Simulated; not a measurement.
How many states can DFT+U reach in fluorite-structured EuF2?

**Experimental background.**

“Antiferromagnetic Order in the Rare Earth Halide Perovskites CsEuBr3 and CsEuCl3”, 2022, arxiv:2207.14330 quotes, for a powder of EuF2: Néel temperature 1 K.

The calculation is set against this at the end.

Computed with an electronic-structure code (plane waves, PAW): PBE+U, U_eff = 8.0 eV (Dudarev form) on Eu f, fully localised double counting, scalar-relativistic datasets, 420 eV, PAW set soft_2, 6×6×6 mesh, Gaussian smearing of 0.05 eV.

```
CELL_PARAMETERS angstrom
0.00000 2.89800 2.89800
2.89800 0.00000 2.89800
2.89800 2.89800 0.00000
ATOMIC_POSITIONS crystal
Eu 0.00000 0.00000 0.00000
F 0.25000 0.25000 0.25000
F 0.75000 0.75000 0.75000
```

The structure type is one reported for this compound, at the reported volume.

Cell and atoms stay fixed, and the cell was started in 7 ways, without spin–orbit coupling. The starts were built for 7 f electrons on Eu, a formal count that the converged states needn't keep. Starting moments of the plain starts: Eu1 7.00 μB (atoms counted from 1).

Energies count from the lowest free state found; constrained states (a lock kept on the moments, or spin off) can lie above or below free ones. A natural orbital (eigenvector of a shell's occupation matrix) is counted as filled above 0.75 (0.9 in a metal) and as partly filled from 0.35 up to that; ↑ and ↓ are the spin channels.

| state | reached from | ΔE (meV/atom) | gap (eV) | P (GPa) | cell spin moment (μB) | site spin moments (μB) | shell filling | Hubbard energy (eV/cell) | flags |
| --- | --- | --- | --- | --- | --- | --- | --- | --- | --- |
| 1 | from atoms, symmetry kept, no search; random orbitals: random mixtures, one electron fewer (draw 7); typed shells with each spin channel wholly full or empty (7+0 electrons), held until the density converged; 2 more | 0.0 | 3.44 | 4.5 | 7.00 | Eu 6.77 | Eu 7↑ 0↓, 7.01 e | 0.10 | – |
| 2 | random orbitals: pairs of harmonics, lower spin (6+1 electrons) (draw 8) | 861.6 | 1.53 | 4.2 | 5.00 | Eu 4.85 | Eu 6↑ 1↓, 7.01 e | 0.11 | occupations loosely converged |
| 3 | random orbitals: single harmonics, lower spin (5+2 electrons) (draw 4) | 1920.2 | 1.53 | 3.1 | 3.00 | Eu 2.91 | Eu 5↑ 2↓, 7.02 e | 0.13 | occupations loosely converged |

The lowest free state (state 1) has a gap of 3.44 eV and a whole-number cell moment of 7 μB, as a collinear insulator must have. Its natural occupations are Eu1 spin up: 1.00 1.00 1.00 1.00 1.00 1.00 1.00; Eu1 spin down: 0.00 0.00 0.00 0.00 0.00 0.00 0.01.

State 2 lies 861.6 meV/atom higher, or 2.58 eV per cell. It has a gap of 1.53 eV and a whole-number cell moment of 5 μB, as a collinear insulator must have; natural occupations Eu1 spin up: 0.00 1.00 1.00 1.00 1.00 1.00 1.00; Eu1 spin down: 0.00 0.00 0.00 0.00 0.00 0.01 1.00. On Eu1, N↑ − N↓ is 4.98 in size in state 2 against 6.98 in state 1: with fewer parallel spins, state 2 lacks part of the exchange energy behind Hund's first rule. With J = 0 the Hubbard energy is (U/2) Σ λ(1 − λ), a penalty on fractional natural occupations. The sums Σ λ(1 − λ) over the cell's shells are 0.02 for state 1 and 0.03 for state 2, which at U/2 = 4.00 eV give 0.10 and 0.11 eV per cell. The two differ by 0.02 eV, within U times the program's tolerance on the occupations (0.02), so the Hubbard term itself makes little of the difference of 2.58 eV per cell, though U shapes both states.

State 3 lies 1920.2 meV/atom higher, or 5.76 eV per cell. It has a gap of 1.53 eV and a whole-number cell moment of 3 μB, as a collinear insulator must have; natural occupations Eu1 spin up: 0.00 0.01 1.00 1.00 1.00 1.00 1.00; Eu1 spin down: 0.00 0.00 0.00 0.00 0.01 1.00 1.00. On Eu1, N↑ − N↓ is 2.99 in size in state 3 against 6.98 in state 1: with fewer parallel spins, state 3 lacks part of the exchange energy behind Hund's first rule. Its Hubbard energy is 0.13 eV per cell, against 0.10 eV in state 1. The two differ by 0.03 eV, within U times the program's tolerance on the occupations (0.02), so the Hubbard term itself makes little of the difference of 5.76 eV per cell, though U shapes both states.

With one Eu ion in the cell, Eu moments can't oppose each other.

In the lowest free state the fixed cell carries a pressure of 4.5 GPa (the cell is smaller than this level of theory would relax to); relaxing would change energies and could change the order of close states.

Measured magnetic order: antiferromagnetic, with a Néel temperature of 1 K (powder; quoted in “Antiferromagnetic Order in the Rare Earth Halide Perovskites CsEuBr3 and CsEuCl3”, 2022, arxiv:2207.14330). The lowest state here has parallel moments, the only order that a cell with one magnetic ion allows, so it isn't the measured ground state.

Other starts might reach a lower state still. In the lowest free state the Eu 4f shell holds 7.01 electrons, the count of the divalent ion that the formula's charges ask for. Without spin–orbit coupling, which is strong for such heavy shells, the order of states can differ from the real one. The value of U was drawn from a range and not derived for this compound; another value can change gaps, moments and the order of states. A gap on the mesh alone may shrink between mesh points. Site moments are integrated in small spheres and here fall short of the shell's N↑ − N↓.

Run times: 11 timed runs behind this (inputs of 3 atoms) needed 5.3 s to 3.3 min of wall time each (median 7.7 s), on 2 threads of Arm Neoverse N1. Launch command: `dft run input.yaml --threads 2 --pin off --max-ram 3072MiB --backend cpu --events-out ev --progress --plain --runs-dir out`. The hosts were shared, and the program was a development build.
